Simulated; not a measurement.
Relaxing TiPd

These are results of an electronic-structure code, DFT PBE, scalar-relativistic, plane waves, PAW, not measurements. Settings: 420 eV cutoff, 14×14×14 k-mesh, Gaussian smearing of 0.10 eV, no spin polarisation.

What was changed: relaxed at 2 GPa.

Input:

```yaml
crystal:
  lattice:
    - [3.1554594247, 0.0, 0.0]
    - [0.0, 3.1554594247, 0.0]
    - [0.0, 0.0, 3.1554594247]
  atoms:
    - { symbol: Ti, position: [0.5, 0.5, 0.5] }
    - { symbol: Pd, position: [0.0, 0.0, 0.0] }
basis:
  ecutwfc: 420
kpoints:
  mp_grid: { grid: [14, 14, 14] }
hamiltonian:
  xc: pbe
scf:
  occupations: { method: gaussian, width: 0.1 }
output:
  forces: true
  stress: true
  eigenvalues: true
relax:
  adjacent_minimum: "off"
  f_tol: 0.008
  max_steps: 50
  cell: { stress_tol: 0.08, p_target: 2.0 }
```

F is the free energy. Steps run on the plane waves of an earlier cell, but the last one, and at times one on the way, on a freshly chosen basis, so a repeated geometry can differ a little in energy. The relaxation lowers the enthalpy F + PV at the target pressure, so F itself can rise.

Steps:

```csv
step,F − F(1) (eV),largest force component (eV/Å),V (Å³/atom),P (GPa)
1,0.0000,0.000,15.709,3.05
2,-0.0049,0.000,15.907,1.04
3,-0.0032,0.000,15.812,1.99
4,-0.0032,0.000,15.812,1.99
```

Relaxed structure:

```xyz
2
Lattice="3.1623 0.0000 0.0000 0.0000 3.1623 0.0000 0.0000 0.0000 3.1623" Properties=species:S:1:pos:R:3 pbc="T T T"
Ti    1.5812    1.5812    1.5812
Pd    0.0000    0.0000    0.0000
```

It takes space group Pm-3m (No. 221, cubic). Conventional cell: a = 3.162 Å, b = 3.162 Å, c = 3.162 Å, α = 90.00°, β = 90.00°, γ = 90.00°. Ti (site symmetry m-3m) is surrounded by 8 Pd at 2.74 Å. Pd (site symmetry m-3m) has 8 Ti at 2.74 Å as nearest neighbours.

The run converged. The run took of the order of 17 core-seconds.